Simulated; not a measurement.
**Sensitivity of the gradients in SnI4 to the input**

Cell: an entry of the Crystallography Open Database (COD), its atoms then relaxed with PBE in this cell.

```xyz
5
Lattice="6.1200 0.0000 0.0000 0.0000 6.1200 0.0000 0.0000 0.0000 6.1200" Properties=species:S:1:pos:R:3 pbc="T T T"
Sn    0.0000    0.0000    0.0000
I     1.5629    1.5629    1.5629
I     4.5571    4.5571    1.5629
I     1.5629    4.5571    4.5571
I     4.5571    1.5629    4.5571
```

Atoms are numbered from 1 in the order listed; like atoms form one site, named after its first atom.

Reference run. Method: Kohn–Sham DFT, PBE, plane waves and PAW, scalar-relativistic, 420 eV cutoff, Γ-centred 5×5×5 k-points, Fermi–Dirac smearing 0.02 eV.

Problem. The input is changed as follows: `kpoints.mp_grid.grid`: [5, 5, 5] → [6, 6, 6]; `scf.algorithm`: not typed → direct_min. What happens to V_zz (10²¹ V/m²) and η?

Solution. 

```json
{"site": "I", "atom": "2", "V_zz reference": "89.3", "η reference": "0.00", "V_zz changed": "89.3", "η changed": "0.00"}
```

All printed values agree. Sites without a gradient aren't listed.

On the reference run: Without spin–orbit coupling the gradients at and beside I can be off by some per cent, at some sites by more.

Cost: of two timed runs behind this (inputs of 5 atoms), the shorter took 17 s of wall time and the longer 33 s, on one thread of Intel Xeon 6975P-C (Granite Rapids). Launch command: `dft run input.yaml --threads 1 --pin off --max-ram 3072MiB --backend cpu --events-out ev --progress --plain --runs-dir out`. The hosts were shared, and the program was a development build.
